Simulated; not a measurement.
SiOs:

```
CELL_PARAMETERS angstrom
2.93779 0.00000 0.00000
0.00000 2.93779 0.00000
0.00000 0.00000 2.93779
ATOMIC_POSITIONS crystal
Os 0.00000 0.00000 0.00000
Si 0.50000 0.50000 0.50000
```

The cell comes from a database or a generator and needn't be the stable form of this composition.

* Program: an electronic-structure code
* Task: relaxation of cell and atoms
* Functional: r2SCAN
* Dispersion: D3(BJ)
* Potentials or basis: as the typed override names
* Cutoff: 500 eV
* Density cutoff: 2000 eV
* k mesh: 8 × 8 × 8
* Occupations: methfessel-paxton, width 0.1 eV
* Spin: non-collinear spin, program default start, spin-orbit coupling
* Hubbard terms: Os d U_eff = 4.0 eV

At the start: pressure -4.1 GPa; volume 12.68 Å³/atom.

Question: Where does the relaxation end?

Answer: Over 3 steps the energy falls by 2.1 meV/atom and the volume is 12.52 Å³/atom (-1.3 %); space group Pm-3m (No. 221, to 0.05 Å); moment 0.00 μB per cell.

The path:
```csv
step,energy change (eV),largest force (eV/Å),pressure (GPa),volume (Å³)
1,0.0000,0.0000,-4.06,25.35
2,-0.0025,0.0000,-2.56,25.23
3,-0.0041,0.0000,-0.04,25.04
```

Final structure:
```
CELL_PARAMETERS angstrom
2.92540 0.00000 0.00000
0.00000 2.92540 0.00000
0.00000 0.00000 2.92540
ATOMIC_POSITIONS crystal
Os 0.00000 0.00000 0.00000
Si 0.50000 0.50000 0.50000
```

Caveat: the U is typed as a test and isn't derived for this compound; the dispersion damping was fitted for another functional or another form of the correction.

Run time: the r2SCAN+D3(BJ) cell relaxation behind this (2 atoms in its input) took 24 s on 2 threads of Arm Neoverse V2. The host was shared, and the program was a development build.
